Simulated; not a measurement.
# ZrO2 with an O vacancy: gradients before and after relaxing the atoms

Start: a supercell of ZrO2 (baddeleyite type, P2_1/c) built from a COD entry (perhaps calculated rather than measured), with all atoms left at the host's positions.

```
CELL_PARAMETERS angstrom
-0.84776 5.20230 5.25516
4.30094 0.00000 5.25516
5.14870 5.20230 0.00000
ATOMIC_POSITIONS crystal
Zr 0.98625 0.22275 0.05345
Zr 0.48625 0.72275 0.55345
Zr 0.05345 0.23755 0.48625
Zr 0.55345 0.73755 0.98625
Zr 0.51375 0.27725 0.44655
Zr 0.01375 0.77725 0.94655
Zr 0.44655 0.26245 0.01375
Zr 0.94655 0.76245 0.51375
O 0.39305 0.08615 0.36285
O 0.89305 0.58615 0.86285
O 0.86285 0.15795 0.39305
O 0.36285 0.65795 0.89305
O 0.10695 0.41385 0.13715
O 0.60695 0.91385 0.63715
O 0.63715 0.34205 0.10695
O 0.13715 0.84205 0.60695
O 0.80420 0.54210 0.52730
O 0.02730 0.12640 0.80420
O 0.52730 0.62640 0.30420
O 0.19580 0.45790 0.47270
O 0.69580 0.95790 0.97270
O 0.47270 0.37360 0.69580
O 0.97270 0.87360 0.19580
```

Atom numbers follow the list; atoms alike are taken as one site, whose name carries the number of the first.

The numbers come from a DFT calculation (PBE, plane waves and PAW, scalar-relativistic, 420 eV cutoff, Γ-centred 3×3×3 k-points, Fermi–Dirac smearing 0.01 eV, cell charge +2).

The largest force at the start is 3.9 eV/Å. Relaxing the ions at fixed cell moves them by 0.419 Å at most (atom 23, O) and 0.165 Å rms.

```csv
site,atom,moved (Å),first shell before,first shell after,V_zz before (10²¹ V/m²),η before
Zr1,1,0.124,6 O at 2.06–2.27 Å,6 O at 2.06–2.15 Å,24.5,0.32
Zr3,3,0.016,7 O at 2.05–2.27 Å,7 O at 2.07–2.37 Å,5.59,0.10
Zr4,4,0.118,6 O at 2.05–2.27 Å,6 O at 2.04–2.20 Å,25.0,0.39
Zr5,5,0.101,7 O at 2.05–2.27 Å,7 O at 2.03–2.27 Å,5.13,0.57
Zr6,6,0.023,7 O at 2.05–2.27 Å,7 O at 2.10–2.38 Å,5.01,0.39
Zr7,7,0.176,6 O at 2.05–2.27 Å,6 O at 2.03–2.24 Å,20.9,0.15
Zr8,8,0.041,7 O at 2.05–2.27 Å,7 O at 2.06–2.29 Å,5.58,0.11
O9,9,0.031,4 Zr at 2.15–2.27 Å,4 Zr at 2.14–2.26 Å,1.54,0.54
O10,10,0.032,4 Zr at 2.15–2.27 Å,4 Zr at 2.04–2.29 Å,2.26,0.35
O11,11,0.038,4 Zr at 2.15–2.27 Å,4 Zr at 2.12–2.27 Å,1.53,0.93
O12,12,0.046,4 Zr at 2.15–2.27 Å,4 Zr at 2.13–2.26 Å,1.35,0.61
O15,15,0.079,4 Zr at 2.15–2.27 Å,4 Zr at 2.06–2.23 Å,3.12,0.50
O17,17,0.283,3 Zr at 2.05–2.16 Å,3 Zr at 2.05–2.16 Å,0.76,0.47
O18,18,0.159,3 Zr at 2.05–2.16 Å,3 Zr at 2.06–2.12 Å,1.46,0.91
O20,20,0.165,3 Zr at 2.05–2.16 Å,3 Zr at 2.03–2.12 Å,0.73,0.67
O23,23,0.419,3 Zr at 2.05–2.16 Å,3 Zr at 2.09–2.12 Å,2.14,0.58
```

Question: What are V_zz and η after the relaxation?

Answer: 

| site | atom | V_zz after | η after | change of V_zz |
| --- | --- | --- | --- | --- |
| Zr1 | 1 | 17.60 | 0.28 | -6.87 |
| Zr3 | 3 | 7.19 | 0.49 | +1.60 |
| Zr4 | 4 | 19.98 | 0.09 | -4.99 |
| Zr5 | 5 | 6.85 | 0.31 | +1.72 |
| Zr6 | 6 | -8.02 | 0.46 | – |
| Zr7 | 7 | -11.73 | 0.94 | – |
| Zr8 | 8 | -6.03 | 0.41 | – |
| O9 | 9 | 1.10 | 0.48 | – |
| O10 | 10 | 1.57 | 0.98 | -0.69 |
| O11 | 11 | -1.09 | 0.10 | – |
| O12 | 12 | 1.83 | 0.43 | +0.48 |
| O15 | 15 | 1.41 | 0.55 | -1.71 |
| O17 | 17 | 0.61 | 1.00 | – |
| O18 | 18 | -0.71 | 0.40 | – |
| O20 | 20 | 0.70 | 0.75 | -0.03 |
| O23 | 23 | 1.82 | 0.80 | -0.32 |

The largest change of V_zz along a kept axis is on Zr1, from 24.5 to 17.60. The whole tensor moves most on Zr7, by 11.02 along its most changed direction. In per cent, |V_zz| changes by -28 to +33 on Zr, -55 to +35 on O (all sites that start above 0.5, bar those whose gradient vanishes or changes sign or whose main axis turns by over 40°). Where |V_zz| stays above 0.1 and the axes keep their order, η moves most on Zr3, from 0.10 to 0.49. On O15, O10, O12, O20 V_xx and V_yy change places (or their axes turn by over 50°), so the two values of η hide a larger change. On Zr7, Zr8, Zr6, O9, O11, O18, O17, O16 (not all in the table) the largest principal value lies along another axis in the second run, so the two V_zz can't be compared directly. The table leaves out 7 of the 23 sites, with |V_zz| up to 4.74; their tensors move by 1.82 at most along any direction. The statements above cover all sites. The host's own positions weren't relaxed first, so part of the change far from the defect can be the host's relaxation.

The defect repeats with the cell of 23 atoms, so it feels its images: sites between two images don't show the values beside a lone defect, and zeros or small values of η there can come from the images' arrangement. O and Zr carry a gradient in the pure host already, so the values there aren't the defect's effect alone. A uniform background compensates the cell's charge. Without spin–orbit coupling (the program notes it for Zr) the gradients can shift by some per cent, and by up to a factor of two, as the program warns.
Before: The cell keeps the host's lattice, where the PBE pressure is 7 GPa (in a charged cell this depends on the convention for the mean potential). The neighbours have not yet relaxed around the defect (largest force 3.9 eV/Å), so the values at and beside it are those of a strained start, not of the defect in a real crystal.
After: The cell keeps the host's lattice, where the PBE pressure is 9 GPa (in a charged cell this depends on the convention for the mean potential).

Of two timed runs behind this (inputs of 23 atoms), the shorter took 44 s of wall time and the longer 3.2 min, on one thread of AMD EPYC 9R45 (Zen 5). Launch command: `dft run input.yaml --threads 1 --pin off --max-ram 3072MiB --backend cpu --events-out ev --progress --plain --runs-dir out`. The machines were shared, and the program was a development build.
